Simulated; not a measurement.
Input and command of a plane-wave DFT calculation:

```yaml
crystal:
  lattice:
    - [4.218811753, 0.0, 0.0]
    - [0.0, 4.218811753, 0.0]
    - [0.0, 0.0, 4.218811753]
  atoms:
    - { symbol: Sr, position: [0.0, 0.0, 0.0] }
    - { symbol: Os, position: [0.5, 0.5, 0.5] }
    - { symbol: O, position: [0.5, 0.5, 0.0] }
    - { symbol: O, position: [0.5, 0.0, 0.5] }
    - { symbol: O, position: [0.0, 0.5, 0.5] }
basis:
  ecutwfc: 420
kpoints:
  mp_grid: { grid: [10, 10, 10] }
hamiltonian:
  xc: pbe
scf:
  occupations: { method: gaussian, width: 0.1 }
  lower_state_search: "off"
output:
  forces: true
  stress: true
  eigenvalues: true
```

```bash
dft run input.yaml --threads 1 --pin off --max-ram 2560MiB --backend cpu --events-out ev --progress --plain --runs-dir out
```

Processor: Intel(R) Xeon(R) 6985P-C CPU @ 2.30GHz (Granite Rapids), 1 thread, on a host shared with other jobs.

Q: How long does it run, and how much memory does it take?

A: About 2.7 s on 1 thread of Intel(R) Xeon(R) 6985P-C CPU @ 2.30GHz (Granite Rapids), with other jobs on the host, peak memory 0.4 GiB. It solves 27 bands at 56 k points (the mesh reduced by symmetry) with about 1419 plane waves, in 7 SCF iterations.
